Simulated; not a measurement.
Ti:

```
Ti
1.0
    -1.64100    1.64100    1.64100
     1.64100   -1.64100    1.64100
     1.64100    1.64100   -1.64100
Ti
1
Direct
  0.00000 0.00000 0.00000
```

This isn't the form of Ti at room conditions, which is hcp.

```yaml
Program: an electronic-structure code
Task: relaxation of cell and atoms
Functional: RPBE
Dispersion: D3(BJ)
Potentials_or_basis: built-in PAW
Cutoff: "420 eV (not typed: the program's choice for these potentials)"
k_mesh: 11 × 11 × 11
Occupations: fermi-dirac, width 0.05 eV
Spin: no spin polarisation
```

At the start: volume 17.68 Å³/atom.

**Question.** Where does the relaxation end?

**Answer.** It ends after 9 steps and the volume is 12.42 Å³/atom (-29.7 %); space group Im-3m (No. 229, to 0.05 Å).

The path:
| step | energy change (eV) | largest force (eV/Å) | volume (Å³) |
| --- | --- | --- | --- |
| 1 | 0.0000 | 0.0000 | 17.68 |
| 2 | -0.4883 | 0.0000 | 15.21 |
| 3 | -0.7260 | 0.0000 | 12.99 |
| 4 | -0.7388 | 0.0000 | 12.32 |
| 5 | -0.7392 | 0.0000 | 12.42 |
| 6 | -0.7392 | 0.0000 | 12.42 |
| 7 | -0.7364 | 0.0000 | 12.42 |
| 8 | -0.7364 | 0.0000 | 12.42 |
| 9 | -0.7364 | 0.0000 | 12.42 |

Final structure:
```xyz
1
Lattice="-1.4589 1.4589 1.4589 1.4589 -1.4589 1.4589 1.4589 1.4589 -1.4589" Properties=species:S:1:pos:R:3 pbc="T T T"
Ti    0.0000    0.0000    0.0000
```

Caveat: the volume moved by over 15 %; the plane-wave basis is chosen anew once the cell has moved, so the energies of steps on either side of that aren't comparable; the volume moved by -30 % from the deposited cell, more than functionals usually miss; pairwise dispersion overbinds metals, which lowers pressure and volume; the PAW data sets come from PBE, with cores solved anew for the run's functional, which leaves a small shift of forces and pressure.

Cost: the RPBE+D3(BJ) cell relaxation behind this took 3.6 s (wall time) on 2 threads of Intel Xeon at 2.7 GHz, with a peak memory of 0.32 GiB. Launch command: `dft run input.yaml --threads 2 --pin off --max-ram 5632MiB --backend cpu --events-out ev --progress --plain --runs-dir out`. The host was shared, and the program was a development build.
